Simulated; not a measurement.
# Formation energy of TlI

Level of theory: DFT, PBE with spin–orbit coupling, two-component spinors; plane waves to 420 eV with PAW datasets, Γ-centred 6×6×4 mesh, 0.05 eV Gaussian smearing. The datasets are the program's generated set soft_2.

The chain of runs began from a cell as deposited in COD, expanded in volume.

It takes space group Cmcm (No. 63, orthorhombic). Conventional cell: a = 4.732 Å, b = 13.403 Å, c = 5.291 Å, α = 90.00°, β = 90.00°, γ = 90.00°. Around Tl (site symmetry m2m) lie 5 I at 3.34 to 3.56 Å. I (site symmetry m2m) has 5 Tl at 3.34 to 3.56 Å as nearest neighbours. (Neighbours are counted to 15 % beyond the shortest distance.)

The elements were computed in their standard states with the same datasets, cutoff and functional. Total energies depend on the potentials used, so only differences within one code and one set of settings carry meaning.

Energy of the relaxed cell (4 atoms, smearing extrapolated to zero): -37994.219 eV. Elements, in eV/atom: Tl -11479.966, I -7515.975.

Question: What is the formation energy?

Answer: [-37994.219 − (2 × -11479.966 + 2 × -7515.975)] / 4 = -0.58 eV/atom, or -56 kJ per mole of atoms.

The value is for 0 K, without zero-point energy. Uncorrected semilocal values for oxides, chalcogenides and halides often miss by tenths of an eV an atom. A negative value shows stability against the elements alone, not against other compounds or structures. The relaxed cell is 8 % larger in volume than the cell of this structure in the Crystallography Open Database (38.86 Å³/atom, 1963).

The run behind this (4 atoms in its input, 3 SCF iterations) took 2.6 min on 4 threads of Intel Xeon Platinum 8259CL (Skylake/Cascade Lake), with a peak memory of 2.6 GiB. Launch command: `dft run input.yaml --threads 4 --pin off --max-ram 7168MiB --backend cpu --events-out ev --progress --plain --runs-dir out`. The host was shared with other jobs. The program was a development build.
